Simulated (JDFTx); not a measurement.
Crystal: CoH.

```xyz
2
Lattice="0.0000 1.8430 1.8430 1.8430 0.0000 1.8430 1.8430 1.8430 0.0000" Properties=species:S:1:pos:R:3 pbc="T T T"
Co    0.0000    0.0000    0.0000
H     1.8430    1.8430    1.8430
```

The cell comes from a database or a generator and needn't be the stable form of this composition.

```yaml
Program: JDFTx 1.7.0 (patched build)
Task: single point
Functional: PBE
Potentials_or_basis: PseudoDojo-SR-PBE-0.5-standard
Cutoff: 1306 eV
Density_cutoff: 10449 eV
k_mesh: 12 × 12 × 12
Occupations: fermi-dirac, width 0.05 eV
Spin: collinear spin, ferromagnetic start
Starting_moments: "[2.0, 0.0] μB"
```

On this cell: pressure 2.7 GPa; largest force zero by symmetry; net moment 1.18 μB per cell; site moments Co +1.24; H -0.01 μB; band gap on the k mesh none (metal or under the smearing width).

The same run follows on a disturbed copy (atoms moved at random, drawn with an rms of 0.05 Å):

```xyz
2
Lattice="0.0000 1.8430 1.8430 1.8430 0.0000 1.8430 1.8430 1.8430 0.0000" Properties=species:S:1:pos:R:3 pbc="T T T"
Co   -0.0460   -0.0039    0.0062
H     1.8637    1.8603    1.8689
```

**Question.** What changes?

**Answer.** The energy (extrapolated to zero smearing) moves by +2.4 meV/atom; pressure 3.0 GPa; largest force 0.133 eV/Å; net moment 1.18 μB per cell; site moments Co +1.24; H -0.01 μB; band gap on the k mesh none (metal or under the smearing width).

Forces in eV/Å, atoms in the order of the input:
```
Co   0.123  0.037  0.034
H   -0.123 -0.037 -0.034
```

Stress tensor (GPa, compression positive):
```
 3.52 -0.03 -0.03
-0.03  2.76 -0.01
-0.03 -0.01  2.75
```

Of two timed runs behind this (PBE single point; inputs of 2 atoms), the shorter needed 40 s of wall time and the longer 7.9 min, on one thread of AMD EPYC 9R45 (Zen 5). Launch command: `jdftx -c 1 -i CoH.in -o CoH.out`. The hosts were shared with other jobs, which can slow a run.
